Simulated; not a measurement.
**ScCu: frozen-core PAW against all-electron methods**

```
CELL_PARAMETERS angstrom
3.24087 0.00000 0.00000
0.00000 3.24087 0.00000
0.00000 0.00000 3.24087
ATOMIC_POSITIONS crystal
Sc 0.50000 0.50000 0.50000
Cu 0.00000 0.00000 0.00000
```

Atom numbers follow the list: Sc1, Cu2.

The cell is the one relaxed in the Materials Project (mp-1169), not relaxed further here; entries there can be hypothetical.

All numbers are computed: DFT, PBE, PAW with the program's default frozen-core files, fully relativistic files with spin-orbit coupling; DFT, PBE, all-electron LAPW, Dirac equation with spin-orbit coupling.

For PAW: a Γ-centred 13×13×13 k mesh, Fermi–Dirac smearing of 0.05 eV, cutoff 420 eV, no spin polarisation. LAPW targets a basis error of 1 meV/atom. The runs share mesh, smearing and spin set-up. Plane-wave (PAW) pressures include the program's estimate of the Pulay term.

Stress and pressure are positive in compression.

Levels count from the Fermi level.

```
                      quantity     PAW    LAPW
                pressure (GPa)    1.55    1.55
highest filled level at M (eV)  -1.768  -1.767
  lowest empty level at M (eV)   0.149   0.149
highest filled level at R (eV)  -1.440  -1.440
  lowest empty level at R (eV)   3.166   3.166
```

PAW's pressure differs from the LAPW value by about 0.01 GPa or less.

Run times: of two timed runs behind this (inputs of 2 atoms), the shorter took 28 s of wall time and the longer 2.3 min, on one thread (processor not recorded). The program was a development build.
